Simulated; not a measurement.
# GdTiGe: the cost of one run

Method: DFT r²SCAN, scalar-relativistic, plane waves, PAW (the target; the first runs use scalar-relativistic PBE).

2 further runs of the same task are left out: 2 that didn't finish.

### Step 1. The structure to begin with

The structure is tetragonal, space group P4/nmm (No. 129). The conventional cell has a = 4.083 Å, b = 4.083 Å, c = 7.751 Å, α = 90.00°, β = 90.00°, γ = 90.00°. Gd (site symmetry 4mm) has 5 Ge at 3.01 to 3.22 Å and 4 Ti at 3.38 Å as nearest neighbours. Around Ti (site symmetry -4m2) lie 4 Ge at 2.75 Å and 4 Ti at 2.89 Å. Ge (site symmetry 4mm) has 4 Ti at 2.75 Å and 4 Gd at 3.01 Å as nearest neighbours.

Coordinates:

```xyz
6
Lattice="4.0825 0.0000 0.0000 0.0000 4.0825 0.0000 0.0000 0.0000 7.7507" Properties=species:S:1:pos:R:3 pbc="T T T"
Gd    2.0413    0.0000    5.0534
Gd    0.0000    2.0413    2.6972
Ti    0.0000    0.0000    0.0000
Ti    2.0413    2.0413    0.0000
Ge    2.0413    0.0000    1.8369
Ge    0.0000    2.0413    5.9138
```

Starting moments: Gd 7.00 μB.

### Step 2. Relaxing cell and atoms (PBE, 6×6×4 mesh)

Contents of input.yaml:

```yaml
crystal:
  lattice:
    - [4.0825183717, 0.0, 0.0]
    - [0.0, 4.0825183717, 0.0]
    - [0.0, 0.0, 7.7506646404]
  atoms:
    - { symbol: Gd, position: [0.5, 0.0, 0.652], spin: 7.0 }
    - { symbol: Gd, position: [0.0, 0.5, 0.348], spin: 7.0 }
    - { symbol: Ti, position: [0.0, 0.0, 0.0] }
    - { symbol: Ti, position: [0.5, 0.5, 0.0] }
    - { symbol: Ge, position: [0.5, 0.0, 0.237] }
    - { symbol: Ge, position: [0.0, 0.5, 0.763] }
basis:
  ecutwfc: 420
  ecutrho_ratio: 4
kpoints:
  mp_grid: { grid: [6, 6, 4] }
hamiltonian:
  xc: pbe
scf:
  occupations: { method: gaussian, width: 0.05 }
output:
  forces: true
  stress: true
  eigenvalues: true
  populations: true
magnetization:
  spin_polarized: true
relax:
  f_tol: 0.03
  max_steps: 60
  cell: { stress_tol: 0.3 }
```

On the command line:

```console
$ dft run input.yaml --threads 4 --pin off --max-ram 8192MiB --backend cpu --events-out ev --progress --plain --runs-dir out
```

Q: Estimate wall time and peak memory on 4 threads of Intel Xeon Platinum 8488C (Sapphire Rapids), shared host.

About 48 s, with a peak of 1 GiB.
